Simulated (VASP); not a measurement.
## H11Cl4O4 (a cell with a defect): single point with PBE

H11Cl4O4 (a cell with a defect):

```xyz
19
Lattice="-4.7819 -2.7608 3.4832 4.7819 -2.7608 3.4832 0.0000 5.5216 3.4832" Properties=species:S:1:pos:R:3 pbc="T T T"
H     1.3111    0.1810    4.2266
H    -0.5002    0.0170    4.1010
H     0.2747   -1.5204    4.1770
H     0.7411   -2.6616    8.7129
H    -0.9939   -2.0456    8.0052
H    -0.1512   -4.0394    8.6762
H    -1.9100    1.9015    9.6570
H    -3.4441    2.3779    9.2616
H     3.3233    1.8870    6.9057
H     1.5464    1.6224    7.2393
H     2.1533    0.2821    7.3536
Cl   -0.3027    0.2246   -0.3494
Cl   -0.0460   -2.9719    3.0683
Cl   -2.6006    1.0802    3.9241
Cl    2.8663    1.7703    4.1022
O     0.4221   -0.4547    4.2979
O    -0.1537   -3.1411    9.1350
O    -2.5394    2.0781    8.7571
O     2.4576    1.3890    7.5172
```

- Program: VASP 6.6.1
- Task: single point
- Functional: PBE
- Potentials or basis: VASP PAW PBE potentials, release 64 (H, Cl, O)
- Cutoff: 520 eV
- k mesh: 2 × 2 × 2
- Occupations: fermi-dirac, width 0.05 eV
- Spin: no spin polarisation

The largest force is 5.039 eV/Å. The band gap on the k mesh is 3.49 eV, indirect (least direct gap 3.52 eV).

Forces on the atoms (eV/Å):
```
H   -1.914 -1.209  0.191
H    1.444 -0.238  0.446
H    0.507 -0.325 -1.101
H   -2.057 -1.257  1.017
H   -1.063  1.054  0.058
H   -0.070  0.948  0.029
H   -1.791  0.200 -3.361
H    2.794 -1.146 -2.012
H   -0.558  0.000  0.582
H   -0.969  1.859 -0.513
H    2.088  1.532  0.729
Cl   0.322  0.296  0.316
Cl  -0.092  0.292  0.557
Cl   0.059 -0.044  0.032
Cl   0.736 -2.038  0.242
O   -0.462  2.330  0.136
O    2.271  0.844 -2.054
O   -0.876  0.741  4.907
O   -0.370 -3.838 -0.201
```

Levels at points of the mesh, in eV from the valence-band top:
```tsv
k point	band 28	band 29	band 30	band 31	band 32	band 33	band 34	band 35	band 36	band 37
(0.00, 0.00, 0.00)	-0.76	-0.62	-0.59	-0.51	-0.02	3.49	4.95	6.00	6.32	6.60
(0.50, 0.00, 0.00)	-0.74	-0.61	-0.49	-0.48	-0.30	4.23	4.74	6.08	6.38	6.61
(0.00, 0.50, 0.00)	-0.79	-0.76	-0.69	-0.55	-0.04	4.33	4.97	5.58	6.45	6.71
(0.00, 0.00, 0.50)	-0.84	-0.78	-0.63	-0.53	0.00	4.27	5.04	5.80	6.32	6.82
(0.50, 0.50, 0.00)	-0.84	-0.72	-0.60	-0.46	-0.26	4.55	5.24	6.11	6.20	6.59
(0.50, 0.00, 0.50)	-0.83	-0.72	-0.53	-0.44	-0.26	4.64	4.98	6.17	6.29	6.55
(0.00, 0.50, 0.50)	-0.90	-0.77	-0.64	-0.58	-0.03	4.61	5.24	5.87	6.33	6.71
(0.50, 0.50, 0.50)	-0.89	-0.69	-0.58	-0.46	-0.28	4.70	5.33	6.16	6.19	6.72
```

Run time: 2.2 min on 1 thread of Intel(R) Xeon(R) Platinum 8559C (Emerald Rapids) (shared host), peak memory 0.37 GiB.

Caveat: the k mesh is coarse (spacing up to 0.48 Å⁻¹), so the values aren't converged; the cell carries a net charge on a neutralising background, which shifts energy and pressure; the cell is charged against a uniform background, so pressure and absolute levels hang on convention. As with any semilocal functional, this PBE gap is likely too small.
